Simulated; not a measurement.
# WO2: checking a database structure before trusting its electric field gradients

The cell is a structure deposited in the COD, taken as it stands.

```cif
data_WO2
_symmetry_space_group_name_H-M 'P4_2/mnm'
_symmetry_Int_Tables_number 136
_cell_length_a 4.8600
_cell_length_b 4.8600
_cell_length_c 2.7700
_cell_angle_alpha 90.000
_cell_angle_beta 90.000
_cell_angle_gamma 90.000
loop_
_atom_site_label
_atom_site_type_symbol
_atom_site_symmetry_multiplicity
_atom_site_Wyckoff_symbol
_atom_site_fract_x
_atom_site_fract_y
_atom_site_fract_z
W W 2 a 0.0000 0.0000 0.0000
O O 4 f 0.3000 0.3000 0.0000
```

One atom of each set is listed.

The numbers come from a DFT calculation (PBE, plane waves and PAW, scalar-relativistic, collinear spin, 420 eV cutoff, Γ-centred 6×6×11 k-points, Fermi–Dirac smearing 0.02 eV). Start moments as typed (μB): 2 on each W, none on the rest.

Q: Do the atoms and the cell lie near the calculated equilibrium?

A: No. The largest force is 3.6 eV/Å, on atom 4 (O: 3 W at 1.95–2.06 Å), and the pressure is 20.5 GPa. Such values can come from a cell under pressure, imprecise or misplaced coordinates, missing atoms or a wrong setting of the space group; the run alone doesn't tell which, and gradients calculated on this entry can't be taken for those of the compound at ambient conditions.

Timing: the run behind this (6 atoms in its input) needed 15 s (wall time) on one thread of Intel Xeon 6975P-C (Granite Rapids), with a peak memory of 0.58 GiB. Command: `dft run input.yaml --threads 1 --pin off --max-ram 3072MiB --backend cpu --events-out ev --progress --plain --runs-dir out`. The host was shared, and the program was a development build.
